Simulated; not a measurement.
# SiRu (Pm-3m): equation of state

Aim: energy against volume of SiRu in PBEsol, for its equilibrium volume and stiffness.

All numbers are computed with an electronic-structure code; they aren't measurements. Logs are shortened: lines on timing, memory, paths and dates and some standing lists are left out, and cuts for length are marked.

### 1 The crystal as given

It takes space group Pm-3m (No. 221, cubic). The conventional cell has a = 2.916 Å, b = 2.916 Å, c = 2.916 Å, α = 90.00°, β = 90.00°, γ = 90.00°. Around Ru (site symmetry m-3m) lie 8 Si at 2.53 Å. Si (site symmetry m-3m) is surrounded by 8 Ru at 2.53 Å.

The cell comes from a database or a generator and needn't be the stable form of this composition.

### 2 Single point, PBEsol, 11.66 Å³/atom (volume scaled by 0.94)

File input.yaml:

```yaml
crystal:
  lattice:
    - [2.8565946303, 0.0, 0.0]
    - [0.0, 2.8565946303, 0.0]
    - [0.0, 0.0, 2.8565946303]
  atoms:
    - { symbol: Ru, position: [0.0, 0.0, 0.0] }
    - { symbol: Si, position: [0.5, 0.5, 0.5] }
hamiltonian:
  xc: pbesol
  pseudopotentials: { kind: paw }
kpoints:
  mp_grid: { grid: [9, 9, 9] }
scf:
  occupations: { method: fermi_dirac, width: 0.05 }
output:
  forces: true
  stress: true
  eigenvalues: true
```

Potentials or basis: built-in PAW.

Command:

```console
$ dft run input.yaml --threads 2 --pin off --max-ram 5632MiB --backend cpu --events-out ev --progress --plain --runs-dir out
```

The log of the run:

```text
Warning: RAYON_NUM_THREADS=2 ignored (pool sized by the plan → 2); use --threads N
Engine: dft, aarch64-unknown-linux-gnu
Pseudopotentials: kind: paw
Pseudopotential: Ru, paw, valence charge 16, recommended cutoff 420 eV (normal), Ru.paw
Pseudopotential: Si, paw, valence charge 4, recommended cutoff 420 eV (normal), Si.paw
Functional definition: PBEsol
  exchange = pbesol_x
  correlation = pbesol_c
Crystal: 2 atoms, lattice volume = 23.310 Å³
Basis set: ecut = 420 eV, 461 PW (Γ), exchange–correlation on 40×40×40 points (8 copies of the dense FFT grid, shifted against one another)
Bands: 14, of which v1, the nominal top of the filled ones, is band 10 counted from 1 (9 counted from 0)
Symmetry: 48 space group operations
Space group: Pm-3m (ITA 221), of the structure as read, at distance tolerance 2.9e-5 Å
k-points: 35 of 729
Non-local potential: Ru, projectors of the file, l = 0: 3, l = 1: 2, l = 2: 2, l = 3: 1
Non-local potential: Si, projectors of the file, l = 0: 2, l = 1: 2, l = 2: 2
PAW form: soft (Blöchl's): semilocal exchange-correlation on the pseudo side does not see the compensation charge
PAW frozen core: Ru, regenerated for the run's functional, and the local potential with it (the file was generated under x = pbe(κ = 0.804, μ = 0.2195149727645171), c = pbe(β = 0.06672455060314922))
PAW frozen core: Si, regenerated for the run's functional, and the local potential with it (the file was generated under x = pbe(κ = 0.804, μ = 0.2195149727645171), c = pbe(β = 0.06672455060314922))
PAW one-centre angular grid: Ru, 590 points (default); XC on 64 Gauss nodes
PAW one-centre angular grid: Si, 110 points (default); XC on 64 Gauss nodes
Initial density: superposition of atomic densities (neutral atoms: chi_scale 0, normalization atom), corrected by the library's trained network
Initial wavefunctions: pseudopotential atomic-orbital guess
Functional: x = pbesol(κ = 0.804, μ = 0.12345679012345678), c = pbesol(β = 0.046)
SCF iter   1: F=—  HF=-6439.360697 eV  |F-HF|=—  |Δ(HF+E_count)|=         —  Δρ=1.22e-2  dr2=4.13e-2  ethr=1.77e-3  ⟨swp⟩=5.2  Hψ=2744  notcnv=0
preconditioner: auto → none  [insulator: Δε(μ)=0.233 eV  Ē_g=9.575 eV  σ=0.050 eV  W_gap=0.71  n_scr=6 (ndim 8)  ℏωp=26.6 eV  f_vac=0.000  D(μ)=0.38/eV (n_scr^D=0)  ε∞_Penn≈8.7]
SCF iter   2: F=—  HF=-6439.350886 eV  |F-HF|=—  |Δ(HF+E_count)|=   9.81e-3  Δρ=3.15e-3  dr2=2.09e-3  ethr=2.06e-4  ⟨swp⟩=2.1  Hψ=919  notcnv=0
SCF iter   3: F=—  HF=-6439.350115 eV  |F-HF|=—  |Δ(HF+E_count)|=   7.71e-4  Δρ=8.23e-4  dr2=8.31e-5  ethr=1.04e-5  ⟨swp⟩=1.9  Hψ=541  notcnv=0
SCF iter   4: F=—  HF=-6439.350108 eV  |F-HF|=—  |Δ(HF+E_count)|=   7.04e-6  Δρ=6.99e-5  dr2=6.51e-7  ethr=4.15e-7  ⟨swp⟩=2.1  Hψ=648  notcnv=0
iter 5 did not close the SCF: its close was put off for the readings that it lacked (scf_convergence_deferred on its scf_iter line)
SCF iter   5: F=-6439.350108 eV  HF=-6439.350108 eV  |F-HF|=4.38e-9  |Δ(HF+E_count)|=   1.76e-7  Δρ=9.21e-6  dr2=4.54e-9  ethr=3.25e-9  ⟨swp⟩=2.0  Hψ=830  notcnv=0
SCF iter   6: F=-6439.350108 eV  HF=-6439.350108 eV  |F-HF|=8.09e-11  |Δ(HF+E_count)|=   3.43e-9  Δρ=1.43e-6  dr2=1.89e-10  ethr=2.27e-11  ⟨swp⟩=2.0  Hψ=1542  notcnv=0
SCF 1 converged in 6 iterations: F = -6439.350108 eV  dr2 = 1.89e-10
SCF converged after 6 iterations
Free energy (F): -6439.350108 eV
Harris-Foulkes:  -6439.350108 eV  (|F-HF|=8.09e-11)
Internal energy: -6439.346318 eV  (E = F + TS)
E sigma→0 (E₀):  -6439.348213 eV
Entropy (-TS):   -0.003790 eV (-1.895 meV/atom)
Fermi energy:    21.107949 eV
--- Per-component energies (eV) ---
  E_band       = -43.012385
  E_kinetic    = 567.762992
  E_local      = -1588.454031  (includes V_loc(G=0)·N_el)
  E_nonlocal   = 370.927921
  E_hartree    = 562.696439
  E_xc         = -249.434844
  E_vxc        = -292.504466  (∫ρ·V_xc dr)
  E_paw        = -3899.291198  (= ΣΔE_a)
  E_vpaw       = -226.136928  (= ΣTr[D̂ρ^β])
  E_aug_tail   = -0.000181  (compensation charges beyond the density's cutoff)
  E_ewald      = -2203.838274
  E_core_change = 0.284857  (= ΣΔE_core)
  E_smearing   = -0.003790  (= −TS)
  E_closure    = 0.000000  (closes the sum)
  Σ components = -6439.350108   (vs F -6439.350108, Δ=0.00e0)
--- Forces (eV/Å), atoms counted from 1 ---
  atom   1  Ru    -0.00000000    -0.00000000     0.00000000
  atom   2  Si    -0.00000000     0.00000000    -0.00000000
  max |Σ_I F_I| component: 5.09e-31 eV/Å
--- Stress (GPa, compression-positive) ---
       17.780966      -0.000000       0.000000
        0.000000      17.780966       0.000000
        0.000000       0.000000      17.780966
  P = ⅓ Tr σ = 17.7810 GPa (177.810 kbar)
--- Band table (eV; the first three rows and the last of 35) ---
  k-point 0: bands = ["-51.9417", "-21.8911", "-21.8911", "-21.8911", "7.2769", "15.3396", "15.3396", "20.0362", "20.0362", "20.0362", "23.7944", "23.7944", "23.7944", "30.6595"]
  k-point 1: bands = ["-51.9382", "-21.9338", "-21.8873", "-21.8873", "7.5327", "15.3698", "15.4464", "19.5244", "19.5244", "20.0784", "22.9977", "24.4813", "24.4813", "29.9881"]
  k-point 2: bands = ["-51.9292", "-22.0410", "-21.8778", "-21.8778", "8.2722", "15.1672", "15.7361", "18.6100", "18.6100", "20.1876", "21.8980", "25.9412", "25.9412", "28.5508"]
  k-point 34: bands = ["-51.8557", "-22.1478", "-22.1466", "-22.1466", "13.0476", "13.4815", "13.4815", "18.6207", "21.2460", "21.2460", "22.6700", "24.3284", "24.3284", "28.2371"]
```

Run time: 0.95 s. Hardware: 2 threads of Arm Neoverse V2, shared host; peak memory 0.27 GiB.

Results:

| Property | Result |
| --- | --- |
| Free energy | -6439.3501 eV |
| Pressure | 17.8 GPa |
| Band gap on the k mesh | none (metal or under the smearing width) |

Caveat: the PAW data sets come from PBE, with cores solved anew for the run's functional, which leaves a small shift of forces and pressure.

### 3 Single point, PBEsol, 11.90 Å³/atom (volume scaled by 0.96)

Edit input.yaml of step 2 so:

```diff
@@ -2,5 +2,5 @@
   lattice:
-    - [2.8565946303, 0.0, 0.0]
-    - [0.0, 2.8565946303, 0.0]
-    - [0.0, 0.0, 2.8565946303]
+    - [2.8767121567, 0.0, 0.0]
+    - [0.0, 2.8767121567, 0.0]
+    - [0.0, 0.0, 2.8767121567]
   atoms:
@@ -19 +19,5 @@
   eigenvalues: true
+  write_density: true
+  write_potential: true
+  elf: true
+  volumetric_format: npy
```

Potentials or basis: built-in PAW.

Command:

```console
$ dft run input.yaml --threads 2 --pin off --max-ram 5632MiB --backend cpu --events-out ev --progress --plain --runs-dir out
```

Wall time 0.6 s (2 threads of Arm Neoverse V2, shared host); peak memory 0.27 GiB.

The run converged. Its results:

- Free energy: -6439.3940 eV
- Pressure: 10.7 GPa
- Band gap on the k mesh: none (metal or under the smearing width)

Caveat: the PAW data sets come from PBE, with cores solved anew for the run's functional, which leaves a small shift of forces and pressure.

### 4 Single point, PBEsol, 12.15 Å³/atom (volume scaled by 0.98)

Edit input.yaml of step 3 so:

```diff
@@ -2,5 +2,5 @@
   lattice:
-    - [2.8767121567, 0.0, 0.0]
-    - [0.0, 2.8767121567, 0.0]
-    - [0.0, 0.0, 2.8767121567]
+    - [2.8965521778, 0.0, 0.0]
+    - [0.0, 2.8965521778, 0.0]
+    - [0.0, 0.0, 2.8965521778]
   atoms:
```

Command:

```console
$ dft run input.yaml --threads 2 --pin off --max-ram 5632MiB --backend cpu --events-out ev --progress --plain --runs-dir out
```

It took 0.6 s on 2 threads of Arm Neoverse V2, shared host; peak memory 0.28 GiB.

Results (log left out):

| Property | Result |
| --- | --- |
| Free energy | -6439.4170 eV |
| Pressure | 4.3 GPa |
| Band gap on the k mesh | none (metal or under the smearing width) |

Caveat: the PAW data sets come from PBE, with cores solved anew for the run's functional, which leaves a small shift of forces and pressure.

### 5 Single point, PBEsol, 12.40 Å³/atom

File input.yaml:

```yaml
crystal:
  lattice:
    - [2.91612407, 0.0, 0.0]
    - [0.0, 2.91612407, 0.0]
    - [0.0, 0.0, 2.91612407]
  atoms:
    - { symbol: Ru, position: [0.0, 0.0, 0.0] }
    - { symbol: Si, position: [0.5, 0.5, 0.5] }
hamiltonian:
  xc: pbesol
  pseudopotentials: { kind: paw }
kpoints:
  mp_grid: { grid: [9, 9, 9] }
scf:
  occupations: { method: fermi_dirac, width: 0.05 }
output:
  forces: true
  stress: true
  eigenvalues: true
```

Command:

```console
$ dft run input.yaml --threads 2 --pin off --max-ram 5632MiB --backend cpu --events-out ev --progress --plain --runs-dir out
```

Wall time 0.49 s (2 threads of Arm Neoverse V2, shared host); peak memory 0.27 GiB.

The run converged. Its results:

```
Free energy            : -6439.4212 eV
Pressure               : -1.5 GPa
Band gap on the k mesh : none (metal or under the smearing width)
```

Caveat: the PAW data sets come from PBE, with cores solved anew for the run's functional, which leaves a small shift of forces and pressure.

### 6 Single point, PBEsol, 12.65 Å³/atom (volume scaled by 1.02)

Edit input.yaml of step 5 so:

```diff
@@ -2,5 +2,5 @@
   lattice:
-    - [2.91612407, 0.0, 0.0]
-    - [0.0, 2.91612407, 0.0]
-    - [0.0, 0.0, 2.91612407]
+    - [2.9354367128, 0.0, 0.0]
+    - [0.0, 2.9354367128, 0.0]
+    - [0.0, 0.0, 2.9354367128]
   atoms:
```

Potentials or basis: built-in PAW.

Command:

```console
$ dft run input.yaml --threads 2 --pin off --max-ram 5632MiB --backend cpu --events-out ev --progress --plain --runs-dir out
```

Run time: 0.49 s. Hardware: 2 threads of Arm Neoverse V2, shared host; peak memory 0.27 GiB.

Results (log left out):

* Free energy: -6439.4086 eV
* Pressure: -6.6 GPa
* Band gap on the k mesh: none (metal or under the smearing width)

Caveat: the PAW data sets come from PBE, with cores solved anew for the run's functional, which leaves a small shift of forces and pressure.

### 7 Single point, PBEsol, 12.89 Å³/atom (volume scaled by 1.04)

Edit input.yaml of step 6 so:

```diff
@@ -2,5 +2,5 @@
   lattice:
-    - [2.9354367128, 0.0, 0.0]
-    - [0.0, 2.9354367128, 0.0]
-    - [0.0, 0.0, 2.9354367128]
+    - [2.9544985242, 0.0, 0.0]
+    - [0.0, 2.9544985242, 0.0]
+    - [0.0, 0.0, 2.9544985242]
   atoms:
@@ -19 +19,5 @@
   eigenvalues: true
+  write_density: true
+  write_potential: true
+  elf: true
+  volumetric_format: npy
```

Command:

```console
$ dft run input.yaml --threads 2 --pin off --max-ram 5632MiB --backend cpu --events-out ev --progress --plain --runs-dir out
```

Wall time 0.61 s (2 threads of Arm Neoverse V2, shared host); peak memory 0.28 GiB.

Results (log left out):

```yaml
Free_energy: -6439.3807 eV
Pressure: -11.3 GPa
Band_gap_on_the_k_mesh: none (metal or under the smearing width)
```

Caveat: the PAW data sets come from PBE, with cores solved anew for the run's functional, which leaves a small shift of forces and pressure.

### 8 Single point, PBEsol, 13.14 Å³/atom (volume scaled by 1.06)

File input.yaml:

```yaml
crystal:
  lattice:
    - [2.9733174935, 0.0, 0.0]
    - [0.0, 2.9733174935, 0.0]
    - [0.0, 0.0, 2.9733174935]
  atoms:
    - { symbol: Ru, position: [0.0, 0.0, 0.0] }
    - { symbol: Si, position: [0.5, 0.5, 0.5] }
hamiltonian:
  xc: pbesol
  pseudopotentials: { kind: paw }
kpoints:
  mp_grid: { grid: [9, 9, 9] }
scf:
  occupations: { method: fermi_dirac, width: 0.05 }
output:
  forces: true
  stress: true
  eigenvalues: true
```

Command:

```console
$ dft run input.yaml --threads 2 --pin off --max-ram 5632MiB --backend cpu --events-out ev --progress --plain --runs-dir out
```

Run time: 0.5 s. Hardware: 2 threads of Arm Neoverse V2, shared host; peak memory 0.27 GiB.

The run converged. Its results:

| Item | Value |
| --- | --- |
| Free energy | -6439.3393 eV |
| Pressure | -15.4 GPa |
| Band gap on the k mesh | none (metal or under the smearing width) |

Caveat: the PAW data sets come from PBE, with cores solved anew for the run's functional, which leaves a small shift of forces and pressure.

### 9 Equation of state, PBEsol

Potentials or basis: built-in PAW.

No new run: the results of the series are fitted here.

What came out:

* Equilibrium volume: 12.33 Å³/atom
* Bulk modulus: 279 GPa
* Pressure derivative of the bulk modulus: 4.3

Energy against volume, from the lowest point:
| volume (Å³/atom) | energy (meV/atom) |
| --- | --- |
| 11.655 | 35.57 |
| 11.903 | 13.63 |
| 12.151 | 2.11 |
| 12.399 | 0.00 |
| 12.647 | 6.35 |
| 12.895 | 20.27 |
| 13.143 | 40.97 |
